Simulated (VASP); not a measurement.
Input of a VASP 6.6.1 run:

The input POSCAR:

```
SrB6
1.0
    4.1900000000      0.0000000000      0.0000000000
    0.0000000000      4.1900000000      0.0000000000
    0.0000000000      0.0000000000      4.1900000000
Sr B
1 6
Direct
    0.0000000000      0.0000000000      0.0000000000
    0.5000000000      0.7930000000      0.5000000000
    0.5000000000      0.2070000000      0.5000000000
    0.7930000000      0.5000000000      0.5000000000
    0.2070000000      0.5000000000      0.5000000000
    0.5000000000      0.5000000000      0.7930000000
    0.5000000000      0.5000000000      0.2070000000
```

File INCAR.step1:

```
SYSTEM = SrB6
ALGO     = Normal         ! electronic algorithm
EDIFF    = 1E-5           ! SCF threshold, eV
ENCUT    = 520            ! plane-wave cutoff, eV
GGA      = PE             ! functional
ISIF     = 2              ! what is computed and relaxed
ISMEAR   = 0              ! smearing method
KPAR     = 2            
LASPH    = .True.         ! aspherical terms in the spheres
LCHARG   = .False.        ! write CHGCAR
LREAL    = .False.        ! projectors in reciprocal space
LWAVE    = .True.         ! write WAVECAR
NBANDS   = 23             ! bands
NELM     = 80             ! most SCF steps
PREC     = Accurate       ! precision mode
SIGMA    = 0.02           ! smearing width, eV
```

The input INCAR.step2:

```
SYSTEM = SrB6
ALGO     = Normal         ! electronic algorithm
EDIFF    = 1E-6           ! SCF threshold, eV
ENCUT    = 520            ! plane-wave cutoff, eV
ISIF     = 2              ! what is computed and relaxed
ISMEAR   = 0              ! smearing method
ISTART   = 1            
KPAR     = 2            
LASPH    = .True.         ! aspherical terms in the spheres
LCHARG   = .False.        ! write CHGCAR
LREAL    = .False.        ! projectors in reciprocal space
LWAVE    = .False.        ! write WAVECAR
METAGGA  = MBJ            ! meta-GGA
NBANDS   = 23             ! bands
NELM     = 80             ! most SCF steps
PREC     = Accurate       ! precision mode
SIGMA    = 0.02           ! smearing width, eV
```

The input KPOINTS:

```
k-points
0
Gamma
  6 6 6
  0 0 0
```

Contents of KPOINTS_OPT:

```
path GXMGRX,MR
15
line-mode
reciprocal
 0.0000000000  0.0000000000  0.0000000000  G
 0.0000000000  0.5000000000  0.0000000000  X

 0.0000000000  0.5000000000  0.0000000000  X
 0.5000000000  0.5000000000  0.0000000000  M

 0.5000000000  0.5000000000  0.0000000000  M
 0.0000000000  0.0000000000  0.0000000000  G

 0.0000000000  0.0000000000  0.0000000000  G
 0.5000000000  0.5000000000  0.5000000000  R

 0.5000000000  0.5000000000  0.5000000000  R
 0.0000000000  0.5000000000  0.0000000000  X

 0.5000000000  0.5000000000  0.0000000000  M
 0.5000000000  0.5000000000  0.5000000000  R
```

Potentials or basis: VASP PAW PBE potentials, release 64 (Sr_sv, B).

Run with:

```sh
$ cat potpaw_PBE.64/Sr_sv/POTCAR potpaw_PBE.64/B/POTCAR > POTCAR
$ cp INCAR.step1 INCAR
$ mpirun -np 2 vasp_std > vasp.out
$ cp INCAR.step2 INCAR
$ mpirun -np 2 vasp_std > vasp.out
```

**Question.** Predict the band gap on the k mesh.

**Answer.** 0.44 eV, direct.

**Question.** What does it give for the band gap along the path?

**Answer.** 0.44 eV, direct.

Levels at the corners of the path, in eV from the valence-band top:
```csv
point,band 12,band 13,band 14,band 15,band 16,band 17
Γ,-0.37,-0.37,-0.37,3.33,3.33,3.33
X,-2.04,-1.81,0.00,0.44,3.80,3.80
X,-2.04,-1.81,0.00,0.44,3.80,3.80
M,-2.57,-1.54,-1.54,3.85,3.85,5.21
M,-2.57,-1.54,-1.54,3.85,3.85,5.21
Γ,-0.37,-0.37,-0.37,3.33,3.33,3.33
Γ,-0.37,-0.37,-0.37,3.33,3.33,3.33
R,-1.23,-1.23,-1.23,5.33,5.81,6.60
R,-1.23,-1.23,-1.23,5.33,5.81,6.60
X,-2.04,-1.81,0.00,0.44,3.80,3.80
M,-2.57,-1.54,-1.54,3.85,3.85,5.21
R,-1.23,-1.23,-1.23,5.33,5.81,6.60
```

**What was measured.**

From “Bulk Band Gaps in Divalent Hexaborides”, 2001, arxiv:cond-mat/0107429, for a bulk crystal of SrB6: band gap 1.15 ± 0.1 eV.

Against the measured gap of SrB6, 1.15 eV (“Bulk Band Gaps in Divalent Hexaborides”, 2001, arxiv:cond-mat/0107429), the calculated 0.44 eV is off by -0.71 eV. Spin-orbit coupling on Sr is left out. The value is that of TB-mBJ, without temperature or zero-point motion.

Cost: the TB-mBJ band structure behind this (7 atoms in its input) took 96 s of wall time on 2 MPI ranks of Intel Xeon Platinum 8259CL (Skylake/Cascade Lake). The host was shared with other jobs.
